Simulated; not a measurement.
Input and command of a calculation (plane waves; scalar-relativistic PAW potentials unless the input names others):

```yaml
crystal:
  lattice:
    - [-1.571, 1.571, -1.571]
    - [-1.571, -1.571, 1.571]
    - [0.0, 6.8143300859, 6.8143300859]
  atoms:
    - { symbol: Mo, position: [0.0, 0.0, 0.8069025026] }
    - { symbol: Mo, position: [0.5, 0.5, 0.1152717861] }
    - { symbol: Mo, position: [0.0, 0.0, 0.3458153583] }
    - { symbol: Mo, position: [0.5, 0.5, 0.5763589304] }
basis:
  ecutwfc: 420
kpoints:
  mp_grid: { grid: [18, 18, 6] }
hamiltonian:
  xc: lda
scf:
  occupations: { method: fixed }
  max_iter: 80
output:
  forces: true
  eigenvalues: true
  stress: true
```

```bash
dft run input.yaml --threads 2 --pin off --max-ram 5120MiB --backend cpu --events-out ev --progress --plain --runs-dir out
```

Abridged log:
```
Basis set: ecut = 420 eV, 1347 PW (Γ)
Bands: 34, of which v1, the nominal top of the filled ones, is band 28 counted from 1 (27 counted from 0)
Symmetry: 8 space group operations
k-points: 364 of 1944
SCF iter   1: F=—  HF=-19369.647765 eV  |F-HF|=—  |Δ(HF+E_count)|=         —  Δρ=1.53e-2  dr2=1.21e0  ethr=1.77e-3  ⟨swp⟩=4.5  Hψ=41303  notcnv=0  defer=872
SCF iter   2: F=—  HF=-19369.607503 eV  |F-HF|=—  |Δ(HF+E_count)|=   4.03e-2  Δρ=1.03e-2  dr2=1.71e-1  ethr=1.77e-3  ⟨swp⟩=1.1  Hψ=15344  notcnv=0  defer=893
SCF iter   3: F=—  HF=-19369.594351 eV  |F-HF|=—  |Δ(HF+E_count)|=   1.32e-2  Δρ=4.23e-3  dr2=3.40e-2  ethr=3.06e-4  ⟨swp⟩=2.0  Hψ=14244  notcnv=0  defer=1447
SCF iter   4: F=—  HF=-19369.590094 eV  |F-HF|=—  |Δ(HF+E_count)|=   4.26e-3  Δρ=9.98e-4  dr2=2.80e-3  ethr=6.07e-5  ⟨swp⟩=2.0  Hψ=13562  notcnv=0  defer=1442
SCF iter   5: F=—  HF=-19369.589715 eV  |F-HF|=—  |Δ(HF+E_count)|=   3.78e-4  Δρ=1.72e-4  dr2=1.77e-4  ethr=5.00e-6  ⟨swp⟩=2.0  Hψ=13985  notcnv=0  defer=1404
SCF iter   6: F=—  HF=-19369.589703 eV  |F-HF|=—  |Δ(HF+E_count)|=   1.23e-5  Δρ=3.71e-5  dr2=8.12e-7  ethr=3.17e-7  ⟨swp⟩=1.9  Hψ=13088  notcnv=0  defer=586
SCF iter   7: F=—  HF=-19369.589703 eV  |F-HF|=—  |Δ(HF+E_count)|=   1.33e-7  Δρ=9.66e-6  dr2=5.82e-8  ethr=1.79e-10  ⟨swp⟩=9.6  Hψ=51964  notcnv=0
SCF iter   8: F=-19369.589703 eV  HF=-19369.589703 eV  |F-HF|=8.59e-10  |Δ(HF+E_count)|=   8.07e-9  Δρ=1.51e-6  dr2=1.52e-9  ethr=1.04e-10  ⟨swp⟩=2.3  Hψ=40134  notcnv=0
SCF 1 converged in 8 iterations: F = -19369.589703 eV  dr2 = 1.52e-9
SCF converged after 8 iterations
Free energy (F): -19369.589703 eV
Harris-Foulkes:  -19369.589703 eV  (|F-HF|=8.59e-10)
Internal energy: -19369.589703 eV  (E = F + TS)
E sigma→0 (E₀):  -19369.589703 eV
Fermi energy:    20.411851 eV
--- Forces (eV/Å), atoms counted from 1 ---
  atom   1  Mo     0.00000000     1.04151473     1.04151473
  atom   2  Mo     0.00000000    -1.04151473    -1.04151473
  atom   3  Mo     0.00000000    -0.04810937    -0.04810937
  atom   4  Mo     0.00000000     0.04810937     0.04810937
--- Stress (GPa, compression-positive) ---
      -11.024781       0.000000       0.000000
        0.000000     -16.226482      -5.336108
        0.000000      -5.336108     -16.226482
  P = ⅓ Tr σ = -14.4926 GPa (-144.926 kbar)
```

Task: What should be changed?

Result: The fault is fixed occupations on a metal: they fill the same number of bands at every k-point, while the true filling differs from point to point (scf.occupations: {"method": "gaussian", "width": 0.15} → {"method": "fixed"}, the first being the value of the sound run). Setting it back cures it. The run converged all the same, with an energy at zero smearing 166 meV/atom above the reference's, pressure -14.49 GPa, largest force 1.473 eV/Å, no gap on the mesh, so convergence alone doesn't show that an input is right. A reference run from the same start on usual settings converged with pressure -17.35 GPa, largest force 1.107 eV/Å, no gap on the mesh.

The run took 26 s on 2 threads of Arm Neoverse V1, on a shared host, peak memory 0.74 GiB.